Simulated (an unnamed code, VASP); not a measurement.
Sb: VASP beside the unnamed code

The input INCAR:

```
  ALGO = Normal
  EDIFF = 1E-6
  EDIFFG = -0.05
  ENCUT = 600
  GGA = PS
  IBRION = 2
  ISIF = 3
  ISMEAR = 0
  LASPH = T
  LCHARG = F
  LREAL = F
  LWAVE = F
  NELM = 60
  NSW = 80
  PREC = Accurate
  SIGMA = 0.1
```

The input KPOINTS:

```
k-points
0
Gamma
  8 8 8
```

The input POSCAR:

```
Sb
1.0
    0.0000000000      2.0038127289      2.0038127289
    2.0038127289      0.0000000000      2.0038127289
    2.0038127289      2.0038127289      0.0000000000
Sb
1
Direct
    0.0000000000      0.0000000000      0.0000000000
```

Input for the unnamed code:

```yaml
crystal:
  lattice:
    - [0.0, 2.0038127289, 2.0038127289]
    - [2.0038127289, 0.0, 2.0038127289]
    - [2.0038127289, 2.0038127289, 0.0]
  atoms:
    - { symbol: Sb, position: [0.0, 0.0, 0.0] }
basis:
  ecutwfc: 420
kpoints:
  mp_grid: { grid: [8, 8, 8] }
hamiltonian:
  xc: pbesol
scf:
  occupations: { method: gaussian, width: 0.1 }
output:
  forces: true
  stress: true
  eigenvalues: true
relax:
  adjacent_minimum: "off"
  f_tol: 0.05
  max_steps: 60
  cell: { stress_tol: 0.5 }
```

Alike in both runs: task relaxation of cell and atoms; functional PBEsol; k mesh 8 × 8 × 8; occupations gaussian, width 0.1 eV; no spin polarisation.

|  | VASP | unnamed code |
| --- | --- | --- |
| version | VASP 6.6.1 | unnamed code |
| potentials or method | VASP PAW PBE potentials, release 64 (Sb) | scalar-relativistic, plane waves, PAW |
| plane-wave cutoff (eV) | 600 | 420 |
| valence electrons in the cell | 5 | 15 |

The unnamed code gave:

* gap on the k mesh at the Fermi level, each at its own relaxed structure (eV): none
* relaxed volume (Å³/atom): 26.48
* relaxed cell length with the largest relative difference (Å): 3.346
* energy change over the relaxation (meV/atom): -2015

**Question.** Which values does VASP return?

**Answer.** gap on the k mesh at the Fermi level, each at its own relaxed structure (eV): none; relaxed volume (Å³/atom): 26.42; relaxed cell length with the largest relative difference (Å): 3.343; energy change over the relaxation (meV/atom): -2054.

A gap of «none» marks a metal or a gap that the smearing closes. The two sets of potentials don't hold the same shells in valence.

Caveats: the volume moved by over 15 % (VASP); the PAW data sets were made with another functional, which shifts forces and pressure a little (VASP). Spin-orbit coupling is left out, which matters for the levels of Sb. Zero-point motion and thermal expansion aren't in these numbers.

Run times:

- unnamed code: 4.3 s of wall time on 1 thread of an Arm Neoverse V2, started by `dft run input.yaml --threads 1 --pin off --max-ram 2560MiB --backend cpu --events-out ev --progress --plain --runs-dir out`.

Each run was timed once on a host shared with other jobs, which can slow it. The unnamed code's time covers its whole relaxation, of 9 steps. The unnamed code was a development build. These times show the scale of the cost.
